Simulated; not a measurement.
# K2SiF6: reading a single point

```
K Si F
1.0
     0.00000    4.11448    4.11448
     4.11448    0.00000    4.11448
     4.11448    4.11448    0.00000
K Si F
2 1 6
Cartesian
  2.0572 2.0572 2.0572
  6.1717 6.1717 6.1717
  0.0000 0.0000 0.0000
  1.7009 4.1145 4.1145
  4.1145 1.7009 4.1145
  6.5280 4.1145 4.1145
  4.1145 6.5280 4.1145
  4.1145 4.1145 1.7009
  4.1145 4.1145 6.5280
```

Single point with LDA, no spin polarisation. Cutoff 420 eV, PAW datasets, 6×6×6 Γ-centred k mesh, fermi-dirac filling (width 0.1 eV).

(1) Give the Bader charges.

(2) Is it stable against the elements?

(3) Which orbitals make up the band edges?

(4) Metal or insulator? Give the gap.

Origin: a database entry at a rescaled volume.

## Answers

(1) Bader charges in e: K +0.90, Si +3.32, F -0.85. In the mean Si gives up most and F takes most.

(2) -3.38 eV an atom against the elements' usual phases (free molecules for gases, crystals otherwise, with no correction for O₂ or N₂), so it is bound against them; other compounds may still compete. Relaxing would lower it.

(3) Within 0.7 eV of the edges, the states project mainly on F p (100 %) below the gap and on K s (74 %) and F s (17 %) above it.

(4) The gap is 6.97 eV, direct at the points sampled.

The run behind this (9 atoms in its input) took 52 s of wall time on one thread (processor not recorded). The program was a development build.
